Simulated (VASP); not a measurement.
# Rb3Sb (Fm-3m) in VASP: a series of runs

Runs on Rb3Sb. Level: r2SCAN. Tasks: single point.

All numbers are computed with VASP 6.6.1; they aren't measurements. Logs are shortened: lines on timing, memory, paths and dates and some standing lists are left out, and cuts for length are marked.

## Step 1: Starting point

It takes space group Fm-3m (No. 225, cubic). The conventional cell has a = 8.863 Å, b = 8.863 Å, c = 8.863 Å, α = 90.00°, β = 90.00°, γ = 90.00°. Rb (site symmetry m-3m) is surrounded by 8 Rb at 3.84 Å. Rb (site symmetry -43m) is surrounded by 4 Rb at 3.84 Å and 4 Sb at 3.84 Å. Around Sb (site symmetry m-3m) lie 8 Rb at 3.84 Å.

The cell comes from a database or a generator and needn't be the stable form of this composition.

## Step 2: Single point, r2SCAN

The input, POSCAR:

```
Rb3Sb
1.0
    0.0000000000      4.4315862901      4.4315862901
    4.4315862901      0.0000000000      4.4315862901
    4.4315862901      4.4315862901      0.0000000000
Rb Sb
3 1
Direct
    0.0000000000      0.0000000000      0.0000000000
    0.7500000000      0.7500000000      0.7500000000
    0.2500000000      0.2500000000      0.2500000000
    0.5000000000      0.5000000000      0.5000000000
```

The input, INCAR.step1:

```
SYSTEM = Rb3Sb
PREC     = Accurate       ! precision mode
ENCUT    = 520            ! plane-wave cutoff, eV
ISMEAR   = 0              ! smearing method
SIGMA    = 0.02           ! smearing width, eV
LREAL    = .FALSE.        ! projectors in reciprocal space
LASPH    = .TRUE.         ! aspherical terms in the spheres
NELM     = 100            ! most SCF steps
NBANDS   = 24             ! bands
GGA      = PE             ! functional
ALGO     = Normal         ! electronic algorithm
EDIFF    = 1E-4           ! SCF threshold, eV
LWAVE    = .TRUE.         ! write WAVECAR
LCHARG   = .FALSE.        ! write CHGCAR
```

The input, INCAR.step2:

```
SYSTEM = Rb3Sb
PREC     = Accurate       ! precision mode
ENCUT    = 520            ! plane-wave cutoff, eV
EDIFF    = 1E-6           ! SCF threshold, eV
ISMEAR   = 0              ! smearing method
SIGMA    = 0.02           ! smearing width, eV
LREAL    = .FALSE.        ! projectors in reciprocal space
LASPH    = .TRUE.         ! aspherical terms in the spheres
NELM     = 100            ! most SCF steps
ALGO     = Normal         ! electronic algorithm
ISIF     = 2              ! what is computed and relaxed
LWAVE    = .FALSE.        ! write WAVECAR
LCHARG   = .FALSE.        ! write CHGCAR
METAGGA  = R2SCAN         ! meta-GGA
LMIXTAU  = .TRUE.       
NBANDS   = 24             ! bands
ISTART   = 1
```

The input, KPOINTS:

```
regular mesh
0
G
  6 6 6
  0 0 0
```

Potentials or basis: VASP PAW PBE potentials, release 64 (Rb_sv, Sb).

Launch:

```
$ cat potpaw_PBE.64/Rb_sv/POTCAR potpaw_PBE.64/Sb/POTCAR > POTCAR
$ cp INCAR.step1 INCAR
$ mpirun -np 1 vasp_std > vasp.out
$ cp INCAR.step2 INCAR
$ mpirun -np 1 vasp_std > vasp.out
```

OUTCAR:

```text
SYSTEM = Rb3Sb
   PREC = Accurate
   ENCUT = 520
   EDIFF = 1E-6
   ISMEAR = 0
   LREAL = .FALSE.
   LASPH = .TRUE.
   NELM = 100
   ISIF = 2
   METAGGA = R2SCAN
   ISTART = 1

 ion  position               nearest neighbor table
   1  0.000  0.000  0.000-   2 3.84   2 3.84   2 3.84   2 3.84   3 3.84   3 3.84   3 3.84   3 3.84
                             4 4.43   4 4.43   4 4.43   4 4.43   4 4.43   4 4.43
   2  0.750  0.750  0.750-   4 3.84   4 3.84   4 3.84   1 3.84   4 3.84   1 3.84   1 3.84   1 3.84
                             3 4.43   3 4.43   3 4.43   3 4.43   3 4.43   3 4.43
   3  0.250  0.250  0.250-   1 3.84   1 3.84   1 3.84   1 3.84   4 3.84   4 3.84   4 3.84   4 3.84
                             2 4.43   2 4.43   2 4.43   2 4.43   2 4.43   2 4.43
   4  0.500  0.500  0.500-   3 3.84   3 3.84   3 3.84   2 3.84   3 3.84   2 3.84   2 3.84   2 3.84
                             1 4.43   1 4.43   1 4.43   1 4.43   1 4.43   1 4.43

  LATTYP: Found a face centered cubic cell.
 ALAT       =     8.8631725802

  Lattice vectors:

 A1 = (   0.0000000000,   4.4315862901,   4.4315862901)
 A2 = (   4.4315862901,   0.0000000000,   4.4315862901)
 A3 = (   4.4315862901,   4.4315862901,   0.0000000000)

Analysis of symmetry for initial positions (statically):
=====================================================================
 Subroutine PRICEL returns:
 Original cell was already a primitive cell.

 Routine SETGRP: Setting up the symmetry group for a
 face centered cubic supercell.

 Subroutine GETGRP returns: Found 48 space group operations
 (whereof 48 operations were pure point group operations)
 out of a pool of 48 trial point group operations.

The static configuration has the point symmetry O_h .

Analysis of symmetry for dynamics (positions and initial velocities):
=====================================================================
 Subroutine PRICEL returns:
 Original cell was already a primitive cell.

 Routine SETGRP: Setting up the symmetry group for a
 face centered cubic supercell.

 Subroutine GETGRP returns: Found 48 space group operations
 (whereof 48 operations were pure point group operations)
 out of a pool of 48 trial point group operations.

The dynamic configuration has the point symmetry O_h .

 Subroutine INISYM returns: Found 48 space group operations
 (whereof 48 operations are pure point group operations),
 and found     1 'primitive' translations

----------------------------------------------------------------------------------------

                                     Primitive cell

  volume of cell :     174.0635

  direct lattice vectors                    reciprocal lattice vectors
     0.000000000  4.431586290  4.431586290    -0.112826416  0.112826416  0.112826416
     4.431586290  0.000000000  4.431586290     0.112826416 -0.112826416  0.112826416
     4.431586290  4.431586290  0.000000000     0.112826416  0.112826416 -0.112826416

  length of vectors
     6.267209434  6.267209434  6.267209434     0.195421086  0.195421086  0.195421086

  position of ions in fractional coordinates (direct lattice)
     0.000000000  0.000000000  0.000000000
     0.750000000  0.750000000  0.750000000
     0.250000000  0.250000000  0.250000000
     0.500000000  0.500000000  0.500000000

  ion indices of the primitive-cell ions
   primitive index   ion index
                 1           1
                 2           2
                 3           3
                 4           4

----------------------------------------------------------------------------------------

 KPOINTS: regular mesh

Automatic generation of k-mesh.
 Grid dimensions read from file:
 generate k-points for:    6    6    6

 Generating k-lattice:

  Cartesian coordinates                     Fractional coordinates (reciprocal lattice)
    -0.018804403  0.018804403  0.018804403     0.166666667  0.000000000  0.000000000
     0.018804403 -0.018804403  0.018804403     0.000000000  0.166666667  0.000000000
     0.018804403  0.018804403 -0.018804403     0.000000000  0.000000000  0.166666667

  Length of vectors
     0.032570181  0.032570181  0.032570181

  Shift w.r.t. Gamma in fractional coordinates (k-lattice)
     0.000000000  0.000000000  0.000000000

 Subroutine IBZKPT returns following result:
 ===========================================

 Found     16 irreducible k-points:

 Following reciprocal coordinates:
            Coordinates               Weight
  0.000000  0.000000  0.000000      1.000000
  0.166667  0.000000  0.000000      8.000000
  0.333333  0.000000  0.000000      8.000000
  0.500000  0.000000  0.000000      4.000000
  0.166667  0.166667  0.000000      6.000000
  0.333333  0.166667  0.000000     24.000000
[... 8 lines left out ...]
 -0.333333  0.333333  0.166667     24.000000
 -0.333333  0.500000  0.166667     12.000000
   k-points           NKPTS =     16   k-points in BZ     NKDIM =     16   number of bands    NBANDS=     24
   number of dos      NEDOS =    301   number of ions     NIONS =      4
   total plane-waves  NPLWV = 110592
   dimension x,y,z NGX =    48 NGY =   48 NGZ =   48
   dimension x,y,z NGXF=    96 NGYF=   96 NGZF=   96
   ions per type =               3   1
   NGX,Y,Z   is equivalent  to a cutoff of  12.73, 12.73, 12.73 a.u.
   NGXF,Y,Z  is equivalent  to a cutoff of  25.47, 25.47, 25.47 a.u.
 SYSTEM =  Rb3Sb
   PREC   = accura    normal or accurate (medium, high low for compatibility)
   ISTART =      1    job   : 0-new  1-cont  2-samecut
   ICHARG =      0    charge: 1-file 2-atom 10-const
   ISPIN  =      1    spin polarized calculation?
   LNONCOLLINEAR =      F non collinear calculations
   LSORBIT =      F    spin-orbit coupling
   LASPH  =      T    aspherical Exc in radial PAW
   ENCUT  =  520.0 eV  38.22 Ry    6.18 a.u.  11.65 11.65 11.65*2*pi/ulx,y,z
   NELM   =    100;   NELMIN=  2; NELMDL=  0     # of ELM steps
   EDIFF  = 0.1E-05   stopping-criterion for ELM
   LREAL  =      F    real-space projection
   EDIFFG = 0.1E-04   stopping-criterion for IOM
   NSW    =      0    number of steps for IOM
   IBRION =     -1    ionic relax: 0-MD 1-quasi-New 2-CG
   NFREE  =      0    steps in history (QN), initial steepest desc. (CG)
   ISIF   =      2    stress and relaxation
   ISYM   =      2    0-nonsym 1-usesym 2-fastsym
   POTIM  = 0.5000    time-step for ionic-motion
   TEBEG  =    0.0;   TEEND  =   0.0 temperature during run
   PSTRESS=    0.0 pullay stress
   NELECT =      32.0000    total number of electrons
   NUPDOWN=      -1.0000    fix difference up-down
   EMIN   =  10.00;   EMAX   =-10.00  energy-range for DOS
   EFERMI =   0.00;   METHOD = LEGACY
   ISMEAR =     0;   SIGMA  =   0.02  broadening in eV -4-tet -1-fermi 0-gaus
   EFERMI_NEDOS =   21; number of points for ismear=-14 and -15
   IALGO  =     38    algorithm
   IMIX   =      4    mixing-type and parameters
     AMIX     =   0.40;   BMIX     =  1.00
     AMIX_MAG =   1.60;   BMIX_MAG =  1.00
  volume/ion in A,a.u.               =      43.52       293.66
  Fermi-wavevector in a.u.,A,eV,Ry     =   0.930870  1.759089 11.789701  0.866519
  Thomas-Fermi vector in A             =   2.057304
   LORBIT       =      0    0 simple, 1 ext, 2 COOP (PROOUT), +10 PAW based schemes
   METAGGA = R2SCAN    functional components
   LHFCALC =     F    Hartree Fock is set to
   AEXX    =    0.0000 exact exchange contribution
   IVDW    =     0    specifies the selected vdW correction
   LEPSILON=     F    determine dielectric tensor
   LRPA    =     F    only Hartree local field effects (RPA)
 non-spin polarized calculation
 Gauss-broadening in eV      SIGMA  =   0.02
  energy-cutoff  :      520.00
  volume of cell :      174.06
 maximum number of plane-waves:      4720
 NGX is ok and might be reduce to    48
   NGX = 23   NGY = 23   NGZ = 23

 number of electron      32.0000000 magnetization

 Free energy of the ion-electron system (eV)
  ---------------------------------------------------
  ext. energy  EPLUGINS =         0.00000000
  ---------------------------------------------------
  free energy    TOTEN  =       -69.43386201 eV

  energy without entropy =      -69.43386201  energy(sigma->0) =      -69.43386201

 E-fermi :   1.6049     XC(G=0):  -7.9347

 val. band max:        1.4379407264   @ k =   0.5000   0.5000   0.0000
 cond. band min:       2.4615329869   @ k =   0.0000   0.0000   0.0000
 fundamental gap:      1.0235922605
 Fermi energy:         1.6049376064

 k-point     1 :       0.0000    0.0000    0.0000
  band No.  band energies     occupation
      1     -28.1532      2.00000
      2     -27.0841      2.00000
      3     -27.0634      2.00000
      4     -11.7405      2.00000
      5     -11.7405      2.00000
      6     -11.7405      2.00000
[... 16 lines left out ...]
     23       7.3471      0.00000
     24       7.3471      0.00000

 k-point     2 :       0.1667    0.0000    0.0000
  band No.  band energies     occupation
      1     -28.1526      2.00000
      2     -27.0832      2.00000
      3     -27.0650      2.00000
      4     -11.7456      2.00000
      5     -11.7456      2.00000
      6     -11.7441      2.00000
[... 16 lines left out ...]
     23       6.7504      0.00000
     24       7.2782      0.00000

 k-point     3 :       0.3333    0.0000    0.0000
  band No.  band energies     occupation
      1     -28.1514      2.00000
      2     -27.0801      2.00000
      3     -27.0693      2.00000
      4     -11.7554      2.00000
      5     -11.7554      2.00000
      6     -11.7501      2.00000
[... 16 lines left out ...]
     23       5.6828      0.00000
     24       6.9881      0.00000
[... 298 lines left out ...]
 k-point    15 :      -0.3333    0.3333    0.1667
  band No.  band energies     occupation
      1     -28.1502      2.00000
      2     -27.0755      2.00000
      3     -27.0752      2.00000
      4     -11.7840      2.00000
      5     -11.7529      2.00000
      6     -11.7515      2.00000
[... 16 lines left out ...]
     23       6.2514      0.00000
     24       6.3927      0.00000

 k-point    16 :      -0.3333    0.5000    0.1667
  band No.  band energies     occupation
      1     -28.1500      2.00000
      2     -27.0776      2.00000
      3     -27.0734      2.00000
      4     -11.7916      2.00000
      5     -11.7691      2.00000
      6     -11.7318      2.00000
[... 16 lines left out ...]
     23       6.1544      0.00000
     24       6.5088      0.00000

------------------------ aborting loop because EDIFF is reached ----------------------------------------

  FORCE on cell =-STRESS in cart. coord.  units (eV):
  Direction    XX          YY          ZZ          XY          YZ          ZX
  --------------------------------------------------------------------------------------
  -------------------------------------------------------------------------------------
  Total       -0.0576362     -0.0576362     -0.0576362      0.0000000      0.0000000     -0.0000000
  in kB       -0.5305155     -0.5305155     -0.5305155      0.0000000      0.0000000     -0.0000000
  external PRESSURE =      -0.5305155 kB  Pullay stress =       0.0000000 kB

 VOLUME and BASIS-vectors are now :
 -----------------------------------------------------------------------------
  energy-cutoff  :      520.00
  volume of cell :      174.06
      direct lattice vectors                 reciprocal lattice vectors
     0.000000000  4.431586290  4.431586290    -0.112826416  0.112826416  0.112826416
     4.431586290  0.000000000  4.431586290     0.112826416 -0.112826416  0.112826416
     4.431586290  4.431586290  0.000000000     0.112826416  0.112826416 -0.112826416

 POSITION                                       TOTAL-FORCE (eV/Angst)
 -----------------------------------------------------------------------------------
      0.00000      0.00000      0.00000         0.000000      0.000000      0.000000
      6.64738      6.64738      6.64738        -0.000000     -0.000000     -0.000000
      2.21579      2.21579      2.21579        -0.000000      0.000000     -0.000000
      4.43159      4.43159      4.43159         0.000000      0.000000      0.000000
 -----------------------------------------------------------------------------------
    total drift:                               -0.000000     -0.000000     -0.000000

  FREE ENERGIE OF THE ION-ELECTRON SYSTEM (eV)
  ---------------------------------------------------
  free  energy   TOTEN  =       -69.4338620145 eV

  energy  without entropy=      -69.4338620145  energy(sigma->0) =      -69.43386201
```

Wall time 2.9 min (1 thread of Intel Xeon 6975P-C (Granite Rapids), shared host); peak memory 0.39 GiB.

What came out:

| Quantity | Value |
| --- | --- |
| Free energy | -69.4339 eV |
| Pressure | -0.1 GPa |
| Band gap on the k mesh | 1.02 eV, indirect (least direct gap 1.18 eV) |

Caveat: the PAW data sets were made with another functional, which shifts forces and pressure a little; spin-orbit coupling is left out, which moves the levels of the heavy elements.

(Part 1 of 2 ends here.)
